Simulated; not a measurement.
Crystal: LaTe.

```
CELL_PARAMETERS angstrom
0.00000 3.21800 3.21800
3.21800 0.00000 3.21800
3.21800 3.21800 0.00000
ATOMIC_POSITIONS crystal
La 0.00000 0.00000 0.00000
Te 0.50000 0.50000 0.50000
```

- Program: an electronic-structure code
- Task: relaxation of cell and atoms
- Functional: PBEsol
- Dispersion: D4
- Potentials or basis: built-in PAW
- Cutoff: 420 eV (not typed: the program's choice for these potentials)
- k mesh: 7 × 7 × 7
- Occupations: fermi-dirac, width 0.05 eV
- Spin: no spin polarisation

At the start: volume 33.32 Å³/atom.

Question: How do energy, volume and symmetry change on relaxing?

Answer: It ends after 5 steps and the volume is 32.01 Å³/atom (-3.9 %); space group Fm-3m (No. 225, to 0.05 Å).

The path:
| step | energy change (eV) | largest force (eV/Å) | volume (Å³) |
| --- | --- | --- | --- |
| 1 | 0.0000 | 0.0000 | 66.65 |
| 2 | -0.0077 | 0.0000 | 62.05 |
| 3 | -0.0203 | 0.0000 | 64.16 |
| 4 | -0.0204 | 0.0000 | 64.02 |
| 5 | -0.0202 | 0.0000 | 64.02 |

Final structure:
```yaml
crystal:
  lattice:
    - [0.00000, 3.17521, 3.17521]
    - [3.17521, 0.00000, 3.17521]
    - [3.17521, 3.17521, 0.00000]
  atoms:
    - { symbol: La, position: [0.00000, 0.00000, 0.00000] }
    - { symbol: Te, position: [0.50000, 0.50000, 0.50000] }
```

Caveat: the plane-wave basis is chosen anew once the cell has moved, so the energies of steps on either side of that aren't comparable; the PAW data sets come from PBE, with cores solved anew for the run's functional, which leaves a small shift of forces and pressure.

Cost: the PBEsol+D4 cell relaxation behind this (2 atoms in its input) took 2.7 s (wall time) on 2 threads of Intel Xeon 6975P-C (Granite Rapids), with a peak memory of 0.43 GiB. Launch command: `dft run input.yaml --threads 2 --pin off --max-ram 5632MiB --backend cpu --events-out ev --progress --plain --runs-dir out`. The host was shared with other jobs. The program was a development build.
